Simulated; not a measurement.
ThSi2:

```
Th Si
1.0
     3.98500    0.00000    0.00000
    -1.99250    3.45111    0.00000
     0.00000    0.00000    4.22000
Th Si
1 2
Direct
  0.00000 0.00000 0.00000
  0.66667 0.33333 0.50000
  0.33333 0.66667 0.50000
```

Base run:

```yaml
Program: an electronic-structure code
Functional: LDA
Potentials_or_basis: built-in PAW
Cutoff: 420 eV
Density_cutoff: 1680 eV
k_mesh: 8 × 8 × 6
Occupations: fermi-dirac, width 0.05 eV
Spin: no spin polarisation
Hubbard_terms: Th f U = 8 eV
```

Its results: band gap on the k mesh none (metal or under the smearing width); pressure 7.7 GPa.

Problem. After a change of settings the same cell gave: band gap on the k mesh none (metal or under the smearing width); pressure 4.5 GPa. Which change was it?
A. occupations from fermi-dirac, width 0.05 eV to gaussian, width 0.02 eV; hubbard terms from Th f U = 8 eV to none; hubbard projectors from ortho-atomic (the default) to none
B. hubbard terms from Th f U = 8 eV to none; hubbard projectors from ortho-atomic (the default) to none
C. hubbard terms from Th f U = 8 eV to Th f U = 4 eV
D. hubbard terms from Th f U = 8 eV to Th f U = 6 eV

Solution. C.

Caveats: the magnetic or orbital state may not be the lowest; spin-orbit coupling is left out, which moves the levels of the heavy elements; U without spin polarisation on a metal has little footing; the PAW data sets come from PBE, with cores solved anew for the run's functional, which leaves a small shift of forces and pressure; the U is typed as a test and isn't derived for this compound.

Not every run made on this cell is shown here.

Run times: 9 timed runs behind this (inputs of 3 atoms) took 1.1 to 3.7 s of wall time each (median 2.5 s), on 2 threads of Arm Neoverse V1 or Arm Neoverse V2. Among them: LDA single point (2 runs), 1.1 to 1.6 s each; LDA+U single point (6 runs), 2.1 to 2.9 s each. Each time covers all that its run computed. The hosts were shared, so the times are rough. The program was a development build.
